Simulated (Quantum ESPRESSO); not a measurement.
A run of Quantum ESPRESSO 7.5:

Contents of pw.in:

```
&CONTROL
  calculation = 'scf'
  prefix = 'pwscf'
  outdir = './tmp'
  pseudo_dir = './pseudo'
  tprnfor = .true.
  tstress = .true.
  disk_io = 'nowf'
/
&SYSTEM
  ibrav = 0
  nat = 3
  ntyp = 2
  ecutwfc = 60
  ecutrho = 480
  nbnd = 19
  occupations = 'smearing'
  smearing = 'fd'
  degauss = 0.00367493
/
&ELECTRONS
  conv_thr = 6d-10
  electron_maxstep = 120
  mixing_beta = 0.5
/
ATOMIC_SPECIES
K     39.0983 K.pbe-spn-kjpaw_psl.1.0.0.UPF
S     32.0600 s_pbe_v1.4.uspp.F.UPF
CELL_PARAMETERS angstrom
   0.0000000000    3.7069394613    3.7069394613
   3.7069394613    0.0000000000    3.7069394613
   3.7069394613    3.7069394613    0.0000000000
ATOMIC_POSITIONS crystal
K      0.2558250000    0.2388360000    0.2585610000
K      0.7480630000    0.7526080000    0.7573620000
S     -0.0087930000    0.0133540000    0.0018330000
K_POINTS automatic
6 6 6 0 0 0
```

Potentials or basis: SSSP 1.3 efficiency PBE.

Launch:

```sh
$ OMP_NUM_THREADS=1 pw.x -in pw.in > pw.out
```

Hardware: 1 thread of AMD EPYC 7R43 64-Core Processor (Zen 3), on a shared host.

Q: How long does it take, and how much memory?

A: Wall time 4 min on 1 thread of AMD EPYC 7R43 64-Core Processor (Zen 3), on a shared host, peak memory 0.64 GiB. Counts: scf iterations 10, k pools 1, bands 19, k points 112, g dense 122157.
